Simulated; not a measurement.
AlTlSe2 (I4/mcm) by several functionals

All numbers come from a plane-wave code. No magnetic order and no zero-point or thermal motion.

AlTlSe2 (started from an entry of an open crystallographic database), relaxed with r2SCAN+rVV10. The symmetry is I4/mcm (No. 140, tetragonal); a = 8.072 Å, c = 6.350 Å in the conventional setting, 25.86 Å³ an atom. Around Al lie 4 Se at 2.41 Å; around Tl lie 2 Tl at 3.18 Å and 8 Se at 3.43 Å; around Se lie 2 Al at 2.41 Å and 4 Tl at 3.43 Å.

```cif
data_structure
_symmetry_space_group_name_H-M 'P 1'
_symmetry_Int_Tables_number 1
_cell_length_a 6.5315
_cell_length_b 6.5315
_cell_length_c 6.5315
_cell_angle_alpha 103.670
_cell_angle_beta 103.670
_cell_angle_gamma 121.827
_cell_volume 206.89
loop_
_atom_site_label
_atom_site_type_symbol
_atom_site_fract_x
_atom_site_fract_y
_atom_site_fract_z
_atom_site_occupancy
Al1 Al 0.75000 0.25000 0.50000 1
Al2 Al 0.25000 0.75000 0.50000 1
Tl1 Tl 0.25000 0.25000 0.00000 1
Tl2 Tl 0.75000 0.75000 0.00000 1
Se1 Se 0.65933 0.15933 0.81866 1
Se2 Se 0.15933 0.34067 0.50000 1
Se3 Se 0.34067 0.84067 0.18134 1
Se4 Se 0.84067 0.65933 0.50000 1
```

Relaxed lattice by functional, symmetry kept:
```
  functional  k mesh  a (Å)  c (Å)  volume (Å³/atom)
  PBE-D3(BJ)   6×6×6  8.027  6.350             25.57
r2SCAN+rVV10   6×6×6  8.072  6.350             25.86
```

On this one geometry the levels give:
```tsv
level	k mesh	gap (eV)	kind	edges	least direct gap (eV)
PBE	6×6×6	0.49	indirect	Γ–Z (0.82) → M	0.52
PBE+SOC	6×6×6	0.31	indirect	Γ–Z (0.85) → M	0.34
r2SCAN	6×6×6	0.84	indirect	Γ–Z (0.85) → M	0.87
HSE06	4×4×4	0.99	indirect	Γ–Z (0.85) → M	1.02
PBE0	4×4×4	1.59	indirect	Γ–Z (0.85) → M	1.64
```
PBE, PBE+SOC: smearing of 0.02 eV; the others have fixed occupations.
Wave cutoffs: 420 eV, 500 eV (r2SCAN).
Points off the special ones are mesh points or PBE's searched band edges, reused at the other levels.

With HSE06 the valence top lies at Γ–Z (0.85 of the way from Γ) and the conduction bottom at M, 0.99 eV higher; the smallest vertical gap, at M, is 1.02 eV. Spin-orbit coupling changes the PBE gap by -0.184 eV, to 0.31 eV.

r2SCAN covers 70 % of the step from PBE to HSE06. For gaps to 0.1 eV, spin-orbit coupling (up to 0.184 eV on PBE's least or direct gap) has to be included. Direct and least gap lie within 0.04 eV at some levels, so the kind of gap isn't settled.

r2SCAN (ground state on 4×4×4): The electronic dielectric tensor ε∞ is 7.42 along x and y, 8.01 along z. Born charges, averaged over directions: Al +2.40, Tl +2.36, Se -2.38 e. The program notes that the ground state's band table doesn't vouch for all the bands that the response reads.

Only the levels marked +SOC include spin-orbit coupling.

The meshes of the hybrids are coarse, so their gaps aren't converged to the digits shown.

Time and hardware: 8 timed runs behind this (inputs of 8 atoms) took 8.8 s to 2.3 min of wall time each (median 54 s), on 2 threads of AMD EPYC 7R13 (Zen 3), plus one NVIDIA H100 GPU for 4 of the runs. Among them: PBE band structure, 12 s on 2 threads; r2SCAN single point, 16 s on 2 threads; PBE-D3(BJ) relaxation, 27 s on 2 threads; r2SCAN+rVV10 relaxation, 81 s on 2 threads; HSE06 single point, 1.9 min on one NVIDIA H100 GPU, with 2 threads; PBE0 single point, 2.3 min on one NVIDIA H100 GPU, with 2 threads. Each time covers all that its run computed. The hosts were shared, so the times are rough. The program was a development build.
